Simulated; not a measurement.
A run of the program is set up as follows.

Contents of input.yaml:

```yaml
crystal:
  lattice:
    - [0.0, 3.2145, 3.2145]
    - [3.2145, 0.0, 3.2145]
    - [3.2145, 3.2145, 0.0]
  atoms:
    - { symbol: Hg, position: [0.0, 0.0, 0.0] }
    - { symbol: Te, position: [0.75, 0.75, 0.75] }
kpoints:
  mp_grid: { grid: [7, 7, 7] }
  band_path:
    path:
      - [0.0, 0.0, 0.0]
      - [0.5, 0.0, 0.5]
      - [0.5, 0.25, 0.75]
      - [0.375, 0.375, 0.75]
      - [0.0, 0.0, 0.0]
      - [0.5, 0.5, 0.5]
      - [0.625, 0.25, 0.625]
      - [0.5, 0.25, 0.75]
    npoints: 6
scf:
  occupations: { method: fermi_dirac, width: 0.05 }
hamiltonian:
  xc: r2scan
  pseudopotentials: { kind: all_electron, lapw: { basis_error: 0.001 } }
output:
  forces: true
  stress: true
  eigenvalues: true
```

Potentials or basis: all-electron LAPW, scalar-relativistic.

Launch:

```bash
$ dft run input.yaml --threads 1 --pin off --max-ram 3072MiB --backend cpu --events-out ev --progress --plain --runs-dir out
```

(1) Estimate the pressure.

(2) What does it give for the band gap along the path?

Results:

(1) 3.2 GPa.

(2) none (metal or under the smearing width).

Caveat: spin-orbit coupling is left out, which moves the levels of the heavy elements.

The r2SCAN band structure behind this (2 atoms in its input) took 39 s of wall time on one thread of Arm Neoverse V1, with a peak memory of 0.4 GiB. The host was shared, and the program was a development build.
